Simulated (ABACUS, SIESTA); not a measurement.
Given: the input of a run of ABACUS 3.10.1 on ZrSeS. Atoms were shifted at random by some hundredths of an Å from the given cell, which wasn't relaxed again for these runs. The cell comes from a database or a generator and needn't be the stable form of this composition.

The input INPUT:

```
INPUT_PARAMETERS
suffix              ZrSeS
calculation         scf
basis_type          pw
pseudo_dir          ./
symmetry            1
dft_functional      pbesol
ecutwfc             87
pseudo_rcut         7
nspin               1
nbands              21
ks_solver           dav
smearing_method     fd
smearing_sigma      0.00367493
scf_thr             1e-08
scf_nmax            100
mixing_type         broyden
mixing_beta         0.7
cal_force           1
cal_stress          1
kpar                4
```

File STRU:

```
ATOMIC_SPECIES
Zr 91.2240 Zr.upf
Se 78.9710 Se.upf
S 32.0600 S.upf

LATTICE_CONSTANT
1.8897261246

LATTICE_VECTORS
3.7500238339 0.0000000000 0.0000000000
-1.8750119169 3.2476159049 0.0000000000
0.0000000000 0.0000000000 6.2348208942

ATOMIC_POSITIONS
Direct

Zr
0.0
1
-0.0099910000 -0.0210950000 0.0150260000 1 1 1

Se
0.0
1
0.6634430000 0.3359560000 0.7568670000 1 1 1

S
0.0
1
0.3404700000 0.6631350000 0.2309750000 1 1 1
```

The input KPT:

```
K_POINTS
0
Gamma
8 8 5 0 0 0
```

Potentials or basis: PseudoDojo NC SR 0.4.1 PBEsol standard, plane waves.

Launch:

```bash
$ OMP_NUM_THREADS=1 mpirun -np 4 abacus > log
```

Question: Translate it to SIESTA 5.4.2. Potentials or basis there: files PseudoDojo sr-pbesol-0.4.1-standard, DZP (energy shift 0.003 Ry; two zetas on semicore shells).

Answer: As run (cutoffs and basis follow the program's own potentials, and thresholds, step limits or extra output files can differ):

The input ZrSeS.fdf:

```
SystemName                      ZrSeS
SystemLabel                     ZrSeS
NumberOfSpecies                 3
NumberOfAtoms                   3
%block ChemicalSpeciesLabel
  1  40 Zr
  2  34 Se
  3  16 S
%endblock ChemicalSpeciesLabel

LatticeConstant                 1.0 Ang
%block LatticeVectors
     3.7500238339     0.0000000000     0.0000000000
    -1.8750119169     3.2476159049     0.0000000000
     0.0000000000     0.0000000000     6.2348208942
%endblock LatticeVectors
AtomicCoordinatesFormat         Fractional
%block AtomicCoordinatesAndAtomicSpecies
    -0.0099910000    -0.0210950000     0.0150260000  1  Zr
     0.6634430000     0.3359560000     0.7568670000  2  Se
     0.3404700000     0.6631350000     0.2309750000  3  S
%endblock AtomicCoordinatesAndAtomicSpecies

%block kgrid.MonkhorstPack
    8   0   0  0.0
    0   8   0  0.0
    0   0   5  0.0
%endblock kgrid.MonkhorstPack
XC.Functional                   GGA
XC.Authors                      PBEsol
PAO.BasisSize                   DZP
PAO.EnergyShift                 0.003 Ry
Mesh.Cutoff                     800 Ry
OccupationFunction              FD
ElectronicTemperature           0.05 eV
MaxSCFIterations                120
SCF.MustConverge                false
SCF.Mixer.Method                Pulay
SCF.Mixer.Weight                0.25
SCF.Mixer.History               8
SCF.DM.Tolerance                5.0e-05
SCF.H.Tolerance                 1.0e-03 eV
WriteForces                     true
Charge.Mulliken                 end
%block PAO.Basis
  Zr 5
  n=4 0 2
    3.497 0.000
  n=5 0 2
    8.986 0.000
  n=4 1 2
    4.065 0.000
  n=5 1 1
    8.986
  n=4 2 2
    7.326 0.000
  Se 4
  n=4 0 2
    5.129 0.000
  n=4 1 2
    6.708 0.000
  n=3 2 2
    2.662 0.000
  n=4 2 1
    6.708
%endblock PAO.Basis
```

Potentials or basis: PseudoDojo 0.4 standard (PBEsol files), converted to PSML, two zetas on semicore shells, DZP (energy shift 0.003 Ry; two zetas on semicore shells).

Command:

```bash
$ siesta ZrSeS.fdf > ZrSeS.out 2>&1
```

Both were run:

|  | ABACUS | SIESTA |
| --- | --- | --- |
| Pressure | -1.3 GPa | -0.1 GPa |
| Energy over the undisturbed cell | 3.5 meV/atom | 7.0 meV/atom |

The two runs disagree by more than potentials and bases usually give (in gap, levels, pressure or energy); the cause wasn't traced.

Pressure is positive in compression.

Wall-clock times with 3 atoms in the input: PBEsol single point in SIESTA, 63 s on one thread of Arm Neoverse V2. The hosts were shared with other jobs.
